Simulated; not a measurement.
A (001) slab of Hf₂S (P6_3/mmc (No. 194)), 12 planes, outer planes Hf (top) and Hf (bottom), with 12 atoms (Hf8S4) in a surface cell of A = 9.942 Å², as cut from the bulk:

```yaml
crystal:
  lattice:
    - [3.38818, 0.00000, 0.00000]
    - [-1.69409, 2.93425, 0.00000]
    - [0.00000, 0.00000, 36.23481]
  atoms:
    - { symbol: Hf, position: [0.33333, 0.66667, 0.20698] }
    - { symbol: S, position: [0.00000, 0.00000, 0.25566] }
    - { symbol: Hf, position: [0.33333, 0.66667, 0.30433] }
    - { symbol: Hf, position: [0.66667, 0.33333, 0.36988] }
    - { symbol: S, position: [0.00000, 0.00000, 0.41855] }
    - { symbol: Hf, position: [0.66667, 0.33333, 0.46722] }
    - { symbol: Hf, position: [0.33333, 0.66667, 0.53278] }
    - { symbol: S, position: [0.00000, 0.00000, 0.58145] }
    - { symbol: Hf, position: [0.33333, 0.66667, 0.63012] }
    - { symbol: Hf, position: [0.66667, 0.33333, 0.69567] }
    - { symbol: S, position: [0.00000, 0.00000, 0.74434] }
    - { symbol: Hf, position: [0.66667, 0.33333, 0.79302] }
```

These are results of an electronic-structure code, DFT PBE, scalar-relativistic, plane waves, PAW, not measurements. Settings: cutoff 420 eV, Γ-centred mesh 12×12×1 on the computed 12-atom cell, Gaussian smearing of 0.10 eV; no spin polarisation.

Against the same 12 atoms in the bulk, the slab as cut lies 2.909 eV higher and the relaxed slab 2.886 eV higher.

Task: Work out the surface energy before and after relaxation.

Result: The slab has two faces, so γ = (E_slab − N·E_bulk)/(2A), the mean of both. As cut: 2.909/(2 × 9.942) = 0.1463 eV/Å², and 1 eV/Å² = 16.02 J/m², so γ = 2.34 J/m². Relaxed: 2.886/(2 × 9.942) = 0.1451 eV/Å² = 2.33 J/m². Relaxation recovers 0.8 % of the cost of cutting.

Task: What is the ideal work of this cut, per area?

Result: Griffith's ideal work is 2γ: 4.69 J/m² if the new faces stay rigid, 4.65 J/m² if they relax. Other cuts parallel to this plane can cost less. One thickness was run, 12 planes, so γ can still shift with it.

Wall time of the runs, where recorded: PBE single point (2 runs, 6 to 12 atoms), 63 s to 4.3 min each; PBE cell relaxation (6 atoms), 4.1 min; PBE relaxation (12 atoms), 9.7 min. They ran on one thread of various AMD EPYC and Intel Xeon processors. Launch command: `dft run input.yaml --threads 1 --pin off --max-ram 2560MiB --backend cpu --events-out ev --progress --plain --runs-dir out`. Each time covers all that its run computed. The hosts were shared, and the program was a development build.
